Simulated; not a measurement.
SrCa₃Sn₄O₁₂: a run for the field gradients

```yaml
crystal:
  lattice:
    - [5.638286, 0.0, 0.0]
    - [0.0, 8.050727, 0.0]
    - [-0.002655, 0.0, 5.768412]
  atoms:
    - { symbol: Sr, position: [0.489076, 0.0, 0.542246] }
    - { symbol: Ca, position: [0.013535, 0.0, 0.050343] }
    - { symbol: Ca, position: [0.510558, 0.5, 0.447784] }
    - { symbol: Ca, position: [0.990608, 0.5, 0.952551] }
    - { symbol: Sn, position: [0.49957, 0.252153, 0.998743] }
    - { symbol: Sn, position: [0.000325, 0.747272, 0.499876] }
    - { symbol: Sn, position: [0.49957, 0.747847, 0.998743] }
    - { symbol: Sn, position: [0.000325, 0.252728, 0.499876] }
    - { symbol: O, position: [0.602584, 0.0, 0.978025] }
    - { symbol: O, position: [0.91879, 0.0, 0.459961] }
    - { symbol: O, position: [0.397868, 0.5, 0.037291] }
    - { symbol: O, position: [0.104123, 0.5, 0.542273] }
    - { symbol: O, position: [0.195333, 0.199301, 0.8012] }
    - { symbol: O, position: [0.294913, 0.794377, 0.291524] }
    - { symbol: O, position: [0.798605, 0.69464, 0.203164] }
    - { symbol: O, position: [0.697683, 0.304678, 0.700254] }
    - { symbol: O, position: [0.798605, 0.30536, 0.203164] }
    - { symbol: O, position: [0.697683, 0.695322, 0.700254] }
    - { symbol: O, position: [0.195333, 0.800699, 0.8012] }
    - { symbol: O, position: [0.294913, 0.205623, 0.291524] }
kpoints:
  mp_grid: { grid: [4, 3, 4] }
scf:
  occupations: { method: fermi_dirac, width: 0.3 }
  n_extra_bands: 0
  max_iter: 50
hamiltonian:
  xc: pbe
  pseudopotentials: { kind: paw }
output:
  forces: true
  stress: true
  populations: true
  efg:
    quadrupole_moments_barn: { Sr: 0.305, Ca: -0.0408, Sn: -0.132, O: -0.02558 }
    contact_densities: true
```

The quadrupole moment typed for Sn is that of the 23.9 keV Mössbauer state of ¹¹⁹Sn; the ground state has I = 1/2 and no quadrupole moment.

```sh
dft run input.yaml --threads 1 --pin off --max-ram 2560MiB --backend cpu --events-out ev --progress --plain --runs-dir out
```

**Question.** What happens when this input is run?

**Answer.** The input was rejected before any iteration. The input holds no extra empty bands under a smearing of 0.3 eV. The program says:

```
Error: inconsistent input (scf.n_extra_bands, scf.occupations.method): n_bands = 84 leaves no empty band above the 84 bands per channel that the deck's 168 electrons occupy, and the occupations search for the Fermi level (a smearing at a finite width, or tetrahedra): a level found among occupied bands alone can fill a metal as an insulator; raise scf.n_extra_bands until at least 85 bands are solved (omitted, it auto-derives to 111) (see scf.n_extra_bands in the input reference)
```

Against a sound input the change was `scf.n_extra_bands`: not typed → 0; `scf.occupations`: {method: fermi_dirac, width: 0.02} → {method: fermi_dirac, width: 0.3}; `scf.max_iter`: not typed → 50.

With the sound settings the run converges and gives V_zz (10²¹ V/m²) Sr -5.15 (η 0.35), Ca2 -2.67 (η 0.02), Ca3 -2.36 (η 0.16), Ca4 -2.68 (η 0.02), Sn5 1.58 (η 0.83), Sn6 -1.78 (η 0.70), among others; a site carries the number of its first atom in the input. Without spin–orbit coupling (the program notes it for Sn and Sr) the gradients can shift by some per cent, and by up to a factor of two, as the program warns.
